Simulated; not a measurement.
# GePt3: properties at the relaxed cell

An exercise on one series of results from a longer session: the logs are not shown, and one member is left open.

Program: an electronic-structure code. Level of theory: DFT PBEsol, scalar-relativistic, plane waves, PAW. These are calculated values, not measurements.

1 further run of the same task is left out (set aside as unsound or not needed).

## Starting point

Symmetry: C2/m, No. 12, monoclinic system. The conventional cell has a = 7.834 Å, b = 7.825 Å, c = 5.474 Å, α = 90.00°, β = 134.05°, γ = 90.00°. Ge (site symmetry m) is surrounded by 6 Pt at 2.45 to 2.59 Å. Around Pt (site symmetry 2) lie 4 Ge at 2.57 to 2.97 Å and 8 Pt at 2.78 to 2.85 Å. Pt (site symmetry m) is surrounded by 2 Ge at 2.45 to 2.59 Å and 8 Pt at 2.78 to 2.85 Å. Pt (site symmetry 2) is surrounded by 2 Ge at 2.51 Å and 8 Pt at 2.79 to 2.84 Å.

Coordinates:

```
Ge Pt
1.0
     3.91668   -3.91230    0.05096
     3.91668    3.91230    0.05096
    -3.85667    0.00000    3.88498
Ge Pt
2 6
Cartesian
  0.1936 0.0000 1.9623
  3.7831 0.0000 2.0246
  1.9883 1.8368 1.9934
  1.9883 -1.8368 1.9934
  5.4667 0.0000 0.2488
  -1.4900 0.0000 3.7381
  3.9167 -2.3571 0.0510
  3.9167 2.3571 0.0510
```

It goes back to an entry of the Materials Project, which need not be the stable form.

It is the result of an earlier relaxation at this level (volume 15.07 Å³/atom; gap on the mesh: none (metal)).

Set-up of the first run:

Contents of input.yaml:

```yaml
crystal:
  lattice:
    - [3.8771168743, -3.8727786889, 0.0504435062]
    - [3.8771168743, 3.8727786889, 0.0504435062]
    - [-3.8177071821, 0.0, 3.8457374667]
  atoms:
    - { symbol: Ge, position: [0.2699037655, 0.2699037655, 0.4980212712] }
    - { symbol: Ge, position: [0.7300962345, 0.7300962345, 0.5019787288] }
    - { symbol: Pt, position: [0.2652595132, 0.7347404868, 0.5] }
    - { symbol: Pt, position: [0.7347404868, 0.2652595132, 0.5] }
    - { symbol: Pt, position: [0.7201047741, 0.7201047741, 0.0451531251] }
    - { symbol: Pt, position: [0.2798952259, 0.2798952259, 0.9548468749] }
    - { symbol: Pt, position: [0.8012390072, 0.1987609928, 0.0] }
    - { symbol: Pt, position: [0.1987609928, 0.8012390072, 0.0] }
basis:
  ecutwfc: 420
kpoints:
  mp_grid: { grid: [8, 8, 10] }
hamiltonian:
  xc: pbesol
scf:
  occupations: { method: gaussian, width: 0.1 }
output:
  forces: true
  stress: true
  eigenvalues: true
relax:
  adjacent_minimum: "off"
  f_tol: 0.01
  max_steps: 30
  cell: { stress_tol: 0.1, fix: [volume] }
```

Launch:

```sh
$ dft run input.yaml --threads 2 --pin off --max-ram 5120MiB --backend cpu --events-out ev --progress --plain --runs-dir out
```

Steps of the session up to this table: The cell scaled to 0.97 of its volume; The cell scaled to 1.03 of its volume; The cell scaled to 0.94 of its volume; The cell scaled to 1.06 of its volume; Point at V/V0 = 0.91; Point at V/V0 = 1.10; Point at V/V0 = 0.88.

One of the session's tables, all rows but one given; the rest of the session is left out.

It belongs to the step «Fit of the equation of state». 

| volume (Å³/atom) | energy above the lowest point (meV/atom) | pressure (GPa) |
| --- | --- | --- |
| 13.266 | 202.2 | 41.05 |
| 13.718 | ? | ? |
| 14.170 | 43.9 | 16.64 |
| 14.623 | 10.3 | 7.53 |
| 15.075 | 0.0 | 0.00 |
| 15.527 | 9.1 | -6.19 |
| 15.979 | 34.0 | -11.28 |
| 16.582 | 87.0 | -16.62 |

Q: Estimate the row for volume (Å³/atom) = 13.718 from the others.

Worked estimate for «energy above the lowest point (meV/atom)». A straight line through the neighbours (13.266, 202.2) and (14.170, 43.9) gives 202.2 + (43.9 − 202.2) × (13.718 − 13.266) / (14.170 − 13.266) = 123.0; a parabola fitted to 3 rows on both sides gives 107.9.

The run gave: energy above the lowest point (meV/atom): 105.9; pressure (GPa): 27.65. In «energy above the lowest point (meV/atom)» the line misses by +17.1 and the parabola by +2.0.

Cost: 7 of the runs behind this (PBEsol fixed-volume relaxation; inputs of 8 atoms) took 86 s to 2.2 min of wall time each (median 1.9 min), on 2 threads of AMD EPYC 9R45 (Zen 5). The hosts were shared, and the program was a development build.
